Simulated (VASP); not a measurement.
Crystal: TaRu.

```xyz
2
Lattice="3.0563 0.0000 0.0000 0.0000 3.0563 0.0000 0.0000 0.0000 3.4226" Properties=species:S:1:pos:R:3 pbc="T T T"
Ta    1.5282    1.5282    1.7113
Ru    0.0000    0.0000    0.0000
```

| Property | Result |
| --- | --- |
| Program | VASP 6.6.1 |
| Task | relaxation of cell and atoms |
| Functional | PBE |
| Dispersion | D3(BJ) |
| Potentials or basis | VASP PAW PBE potentials, release 64 (Ta_pv, Ru_pv) |
| Cutoff | 600 eV |
| k mesh | 14 × 14 × 12 |
| Occupations | gaussian, width 0.1 eV |
| Spin | no spin polarisation |

At the start: pressure -6.5 GPa; volume 15.99 Å³/atom.

Question: Where does the relaxation end?

Answer: Over 4 steps the energy falls by 8.4 meV/atom and the volume is 15.58 Å³/atom (-2.5 %); space group P4/mmm (No. 123, to 0.05 Å).

The path:
```
step  energy change (eV)  largest force (eV/Å)  pressure (GPa)  volume (Å³)
   1              0.0000                0.0000           -6.49        31.97
   2              0.1175                0.0000           21.88        29.07
   3             -0.0168                0.0000           -0.18        31.19
   4             -0.0169                0.0000           -0.02        31.17
```

Final structure:
```
CELL_PARAMETERS angstrom
3.03041 0.00000 0.00000
0.00000 3.03041 0.00000
0.00000 0.00000 3.39384
ATOMIC_POSITIONS crystal
Ta 0.50000 0.50000 0.50000
Ru 0.00000 0.00000 0.00000
```

Caveat: pairwise dispersion overbinds metals, which lowers pressure and volume.

The PBE+D3(BJ) cell relaxation behind this (2 atoms in its input) took 3.8 min of wall time on one MPI rank of AMD EPYC 9R45 (Zen 5). Command: `mpirun -np 1 vasp_std > vasp.out`. The host was shared, so the time is rough.
